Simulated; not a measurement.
The system is EuCd2Sb2.

```
Eu Sb Cd
1.0
     4.74392    0.00000    0.00000
    -2.37196    4.10836    0.00000
     0.00000    0.00000    7.70452
Eu Sb Cd
1 2 2
Cartesian
  0.0000 0.0000 0.0000
  0.0000 2.7389 1.8921
  2.3720 1.3695 5.8124
  0.0000 2.7389 4.8900
  2.3720 1.3695 2.8145
```

The cell is a database's computed one.

| Property | Result |
| --- | --- |
| Program | unnamed code |
| Task | relaxation of cell and atoms |
| Functional | PBEsol |
| Potentials or basis | built-in PAW |
| Cutoff | 420 eV (not typed: the program's choice for these potentials) |
| k mesh | 7 × 7 × 4 |
| Occupations | fermi-dirac, width 0.05 eV |
| Spin | collinear spin, ferromagnetic start |
| Starting moments | [7.0, 0.0, 0.0, 0.0, 0.0] μB |

At the start: volume 30.03 Å³/atom.

Question: Where does the relaxation end?

Answer: It ends after 5 steps and the volume is 28.44 Å³/atom (-5.3 %); space group P-3m1 (No. 164, to 0.05 Å); moment 6.96 μB per cell.

Step by step:
| step | energy change (eV) | largest force (eV/Å) | volume (Å³) |
| --- | --- | --- | --- |
| 1 | 0.0000 | 0.0179 | 150.16 |
| 2 | -0.0596 | 0.0617 | 141.11 |
| 3 | -0.0634 | 0.0288 | 142.18 |
| 4 | -0.0636 | 0.0041 | 142.18 |
| 5 | -0.0612 | 0.0041 | 142.18 |

Final structure:
```
Eu Sb Cd
1.0
     4.69908    0.00000    0.00000
    -2.34954    4.06952    0.00000
     0.00000    0.00000    7.43505
Eu Sb Cd
1 2 2
Direct
  0.00000 0.00000 0.00000
  0.33333 0.66667 0.24041
  0.66667 0.33333 0.75959
  0.33333 0.66667 0.63706
  0.66667 0.33333 0.36294
```

Caveat: the plane-wave basis is chosen anew once the cell has moved, so the energies of steps on either side of that aren't comparable; a cell with one magnetic atom can't hold antiferromagnetic order, which such compounds often take; without U or exact exchange the f levels are misplaced, which can close gaps and shift moments and volumes; the PAW data sets come from PBE, with cores solved anew for the run's functional, which leaves a small shift of forces and pressure.

The PBEsol cell relaxation behind this (5 atoms in its input) took 1.8 min of wall time on 2 threads of Arm Neoverse V1, with a peak memory of 0.7 GiB. The command was `dft run input.yaml --threads 2 --pin off --max-ram 5632MiB --backend cpu --events-out ev --progress --plain --runs-dir out`. The host was shared, so the time is rough. The program was a development build.
